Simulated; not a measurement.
## CaPd: one input, then a changed one

Structure from Materials Project entry mp-213 (possibly hypothetical), not relaxed further. The listed cell was then made from it by scaling, straining or moving an atom.

First run: DFT, PBEsol, all-electron LAPW, scalar-relativistic.

Command: `dft run input.yaml --threads 1 --pin off --max-ram 2048MiB --backend cpu --events-out ev --progress --plain --runs-dir out` The run took 23 s on 1 thread of Arm Neoverse V1 (shared host), peak memory 0.45 GiB.

```yaml
crystal:
  lattice:
    - [3.4702720944, 0.0, 0.0]
    - [0.0, 3.4702720944, 0.0]
    - [0.0, 0.0, 3.4702720944]
  atoms:
    - { symbol: Ca, position: [0.0, 0.0, 0.0] }
    - { symbol: Pd, position: [0.5, 0.5, 0.5] }
kpoints:
  mp_grid: { grid: [12, 12, 12] }
scf:
  occupations: { method: fermi_dirac, width: 0.05 }
hamiltonian:
  xc: pbesol
  pseudopotentials: { kind: all_electron, lapw: { basis_error: 0.00025 } }
output:
  forces: true
  stress: true
  eigenvalues: true
```

Result: converged; pressure -0.12 GPa; no gap on the k mesh; 10 SCF iterations.

Spin polarisation is left out, and whether a magnetic state lies lower isn't shown here.

The input is then changed:

```diff
@@ -10,8 +10,10 @@
   mp_grid: { grid: [12, 12, 12] }
 scf:
-  occupations: { method: fermi_dirac, width: 0.05 }
+  occupations: { method: cold, width: 0.005 }
+  convergence: { dr2_threshold: 1.0e-05 }
 hamiltonian:
   xc: pbesol
   pseudopotentials: { kind: all_electron, lapw: { basis_error: 0.00025 } }
+  hubbard: { sites: [{ species: Pd, l: d, u_eff: 6.0 }], double_counting: fll }
 output:
   forces: true
```

Problem. What does the second run give?

Solution. It converged; pressure 0.64 GPa; no gap on the k mesh; 7 SCF iterations.
